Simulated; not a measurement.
## Defects on O sites of TiO2

Host: TiO2 (rutile type, P4_2/mnm), a cell from the COD. Each run holds one defect in a supercell and relaxes the ions at the host's lattice; DFT with the program (plane waves and PAW, scalar-relativistic, PBE). Charged cells have a uniform background.

(1) Which defects push their neighbours away, and which pull them in?

Answers

(1) 

```
  defect  cell charge  atoms in the cell  neighbours in the host (Å)  after relaxing (Å)  change (%)  gap on the mesh (eV)  absolute moment (μB)
 N for O           -1                 36           3 Ti at 1.95–1.98                1.89        -3.4                   1.6      run without spin
 P for O           -1                 36           3 Ti at 1.95–1.98           2.13–2.25       +12.8                   0.4      run without spin
 S for O            0                 36           3 Ti at 1.95–1.98           2.14–2.26       +13.3                   1.3      run without spin
Cl for O            0                 36           3 Ti at 1.95–1.98           2.22–2.32       +16.7                  none                   0.4
Br for O           +1                 36           3 Ti at 1.95–1.98           2.25–2.39       +19.7                   1.6      run without spin
Sb for O           -1                 36           3 Ti at 1.95–1.98           2.32–2.48       +24.1                  none      run without spin
```

The neighbours move outwards for P for O (-1), S for O, Cl for O, Br for O (+1) and Sb for O (-1). They move inwards for N for O (-1). The widest shell is that of Sb for O (-1) (+24.1 %), the tightest that of N for O (-1) (-3.4 %). Over the substituted atoms the rank correlation of the mean distance with the covalent radius of the new atom is 0.77; the charge of the cells differs too.

The perfect cells hold 36 atoms, so the defects feel their images. No gap above 0.1 eV remains in the cells of Cl for O and Sb for O (-1), so the state there may be spread over the cell or only partly filled; the count of electrons, a small gap of the host in PBE or the small cell can cause that. The calculated pressure of the neutral cells reaches 12 GPa. The atoms started on their sites, so minima off the site may be missed. Runs in which the defect rebuilt its surroundings (a neighbour moved by more than 0.75 Å, or the shell split) are left out, so the table shows the tamer cases.

Run times: 6 timed runs behind this (inputs of 36 atoms) took 5.1 to 17 min of wall time each (median 8 min), on 1 to 4 threads of various Arm Neoverse and Intel Xeon processors. Launch command of the longest: `dft run input.yaml --threads 1 --pin off --max-ram 3072MiB --backend cpu --events-out ev --progress --plain --runs-dir out`. The machines were shared, and the program was a development build.
